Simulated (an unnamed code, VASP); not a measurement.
# Two plane-wave programs on SnS2

```
Sn S
1.0
     3.72422    0.00000    0.00000
    -1.86211    3.22527    0.00000
     0.00000    0.00000   12.50132
Sn S
2 4
Cartesian
  1.8621 1.0751 1.5628
  0.0000 2.1502 7.8135
  0.0000 0.0000 6.3330
  0.0000 0.0000 0.0824
  0.0000 2.1502 3.0429
  1.8621 1.0751 9.2935
```

Change from the starting cell: volume scaled by 1.04.

Alike in both runs: task single point; functional PBEsol; k mesh 8 × 8 × 3; occupations fermi-dirac, width 0.05 eV; no spin polarisation.

```csv
,VASP,unnamed code
version,VASP 6.6.1,unnamed code
potentials or method,"VASP PAW PBE potentials, release 64 (Sn_d, S)",unnamed-code PAW
plane-wave cutoff (eV),520,420
valence electrons in the cell,52,52
```

```csv
,VASP,unnamed code,unnamed code less VASP
gap on the k mesh at the Fermi level (eV),1.25,1.25,-0.008
least direct gap on the mesh (eV),1.47,1.47,0.000
pressure (GPa),-3.2,-3.2,+0.06
largest component of the traceless stress (GPa),0.90,0.89,-0.016
rms of the force components (eV/Å),0.147,0.147,+0.0003
```

Atom by atom the forces differ by 0.000 eV/Å (rms over components).

Caveats: spin-orbit coupling is left out, which moves the levels of the heavy elements; this functional lacks dispersion, which binds the layers, so the pressure and a relaxed spacing across them are unreliable; the PAW data sets were made with another functional, which shifts forces and pressure a little (VASP); an odd mesh through Γ misses points on the zone boundary, where band edges often lie (VASP); odd divisions of the mesh miss points on the zone boundary, where band edges often lie, so the gap on the mesh can be too wide (unnamed code); the PAW data sets come from PBE, with cores solved anew for the run's functional, which leaves a small shift of forces and pressure (unnamed code).

How long it took:

|  | VASP | unnamed code |
| --- | --- | --- |
| wall time | not given | 9.7 s |
| run on | 2 cores (one MPI rank each) | 1 thread |
| processor | AMD EPYC 7R43 (Zen 3) | Intel Xeon at 2.3 GHz |
| launch command | `mpirun -np 2 vasp_std > vasp.out` | `dft run input.yaml --threads 1 --pin off --max-ram 3584MiB --backend cpu --events-out ev --progress --plain --runs-dir out` |

Each run was timed once on a shared host, so it is rough. A time includes anything else that the run computed. The unnamed code was a development build.
